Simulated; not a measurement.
This script drives the program's Python interface.

`zrsite.xyz`
```text
6
Lattice="3.69 0.0 0.0 0.0 3.69 0.0 0.0 0.0 9.56" Properties=species:S:1:pos:R:3 pbc="T T T"
Zr    0.00000000    1.84500000    2.19880000
Zr    1.84500000    0.00000000    7.36120000
Si    0.00000000    0.00000000    0.00000000
Si    1.84500000    1.84500000    0.00000000
Te    0.00000000    1.84500000    6.11840000
Te    1.84500000    0.00000000    3.44160000
```

Script `ecut_zrsite.py`:
```python
'''Convergence of ZrSiTe with the plane-wave cutoff.'''

import dft as az
import matplotlib.pyplot as plt

cell = az.Crystal.from_extxyz('zrsite.xyz')

setup = cell.calculation().kpoints(7, 7, 3).occupations('Fermi-Dirac', width=0.1).functional('lda').stress()

rows = []
for value in [250, 300, 350, 400]:
    summary = setup.basis(value).run(threads=1).report
    rows.append((value, summary['free_energy_ev'] / len(summary['lattice']['sites']), summary['n_iterations'], sum(summary['stress_gpa'][i][i] for i in range(3)) / 3, summary['n_pw']))

print(' cutoff (eV)   F/atom (eV)    iterations       P (GPa)   plane waves')
for row in rows:
    print(f'{str(row[0]):>12s}  {row[1]:12.5f}  {row[2]:12d}  {row[3]:12.3f}  {row[4]:12d}')

# the last row is the reference
for row in rows[:-1]:
    shift = 1000 * (row[1] - rows[-1][1])
    print(f'{row[0]}: {shift:+.2f} meV/atom' + ('  (within 1 meV)' if abs(shift) < 1 else ''))
plt.figure(figsize=(4.5, 3))
plt.plot([str(row[0]) for row in rows], [1000 * (row[1] - rows[-1][1]) for row in rows], 'o-')
plt.xlabel('cutoff (eV)')
plt.ylabel('F - F(last) (meV/atom)')
plt.tight_layout()
plt.savefig('ecut.png', dpi=100)
```

It is started by `python ecut_zrsite.py`. Estimate its wall time and peak memory on 1 thread of Arm Neoverse V2, with other jobs on the host.

It took about 17 s, with a peak of 0.52 GiB, for 4 runs of the engine.

```console
$ python ecut_zrsite.py
DeckWarning: basis.ecutwfc = 250 eV is below the records' recommended 420 eV, and the density's cutoff is lower with it unless basis.ecutrho_ratio is high enough to keep the records' density cutoff: compare with a run at a higher cutoff
DeckWarning: basis.ecutwfc = 300 eV is below the records' recommended 420 eV, and the density's cutoff is lower with it unless basis.ecutrho_ratio is high enough to keep the records' density cutoff: compare with a run at a higher cutoff
DeckWarning: basis.ecutwfc = 350 eV is below the records' recommended 420 eV, and the density's cutoff is lower with it unless basis.ecutrho_ratio is high enough to keep the records' density cutoff: compare with a run at a higher cutoff
DeckWarning: basis.ecutwfc = 400 eV is below the records' recommended 420 eV, and the density's cutoff is lower with it unless basis.ecutrho_ratio is high enough to keep the records' density cutoff: compare with a run at a higher cutoff
 cutoff (eV)   F/atom (eV)    iterations       P (GPa)   plane waves
         250   -3838.28889             8        -3.941          1189
         300   -3838.60680             8        -4.484          1531
         350   -3838.63507             8        -4.516          1949
         400   -3838.63795             8        -4.529          2351
250: +349.06 meV/atom
300: +31.15 meV/atom
350: +2.88 meV/atom
```
(Warnings from the package without file and line.)

What to keep in mind:
- For a metal this k-point mesh is coarse: on a finer one energies can move by several to tens of meV an atom and pressures by half a GPa or more, differences at one mesh by less.
- Pressure is positive in compression.
- The structure is a deposited one; some such entries were measured under pressure or heat, so a shift against it needn't be the functional's error alone.
- Shifts are counted from the last row, which is itself no proven limit.
